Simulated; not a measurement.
# ZnAg (Pm-3m): equation of state

One table from this session's results is given with a row withheld; the runs are named, their logs left out.

Method: DFT PBE, scalar-relativistic, plane waves, PAW.

1 further run of the same task is left out (it didn't finish). Runs told in other sessions of the task aren't counted.

## Starting point

The structure is cubic, space group Pm-3m (No. 221). Conventional cell: a = 3.183 Å, b = 3.183 Å, c = 3.183 Å, α = 90.00°, β = 90.00°, γ = 90.00°. Zn (site symmetry m-3m) has 8 Ag at 2.76 Å in its first shell of neighbours. Ag (site symmetry m-3m) has 8 Zn at 2.76 Å in its first shell of neighbours.

Coordinates:

```
CELL_PARAMETERS angstrom
3.18281 0.00000 0.00000
0.00000 3.18281 0.00000
0.00000 0.00000 3.18281
ATOMIC_POSITIONS crystal
Zn 0.50000 0.50000 0.50000
Ag 0.00000 0.00000 0.00000
```

An earlier run at PBE left this cell at 16.121 Å³/atom and 0.00 GPa (10×10×10 mesh).

Volume factors to run: 0.980, 1.020, 0.960, 1.040.

Set-up of the first run:

The input, input.yaml:

```yaml
crystal:
  lattice:
    - [3.1614485283, 0.0, 0.0]
    - [0.0, 3.1614485283, 0.0]
    - [0.0, 0.0, 3.1614485283]
  atoms:
    - { symbol: Zn, position: [0.5, 0.5, 0.5] }
    - { symbol: Ag, position: [0.0, 0.0, 0.0] }
basis:
  ecutwfc: 420
  ecutrho_ratio: 4
kpoints:
  mp_grid: { grid: [10, 10, 10] }
hamiltonian:
  xc: pbe
scf:
  occupations: { method: gaussian, width: 0.05 }
output:
  forces: true
  stress: true
  eigenvalues: true
```

The run is started by

```
$ dft run input.yaml --threads 2 --pin off --max-ram 2662MiB --backend cpu --events-out ev --progress --plain --runs-dir out
```

Among the steps run: At 0.980 of the relaxed volume; Scaling the volume by 1.020; At 0.960 of the relaxed volume; Volume × 1.040.

One table of the session follows, with a row left open; its other results are not shown here.

It belongs to the step «Energy and pressure against volume». 

| volume (Å³/atom) | energy (meV/atom) | pressure (GPa) |
| --- | --- | --- |
| 15.477 | 8.14 | 4.25 |
| 15.799 | 1.93 | 1.99 |
| 16.121 | 0.00 | 0.00 |
| 16.444 | ? | ? |
| 16.766 | 6.95 | -3.24 |

**Question.** Estimate the row for volume (Å³/atom) = 16.444.

Worked estimate for «energy (meV/atom)». A straight line through the neighbours (16.121, 0.00) and (16.766, 6.95) gives 0.00 + (6.95 − 0.00) × (16.444 − 16.121) / (16.766 − 16.121) = 3.48; a parabola fitted to 3 rows on both sides gives 1.68.

**Answer.** energy (meV/atom): 1.83; pressure (GPa): -1.73. In «energy (meV/atom)» the line misses by +1.65 and the parabola by -0.15.

Cost: 5 of the runs behind this (PBE single point; inputs of 2 atoms) needed 1.1 to 10 s of wall time each (median 1.2 s), on 2 threads of Arm Neoverse V1. The hosts were shared, so the times are rough. The program was a development build.
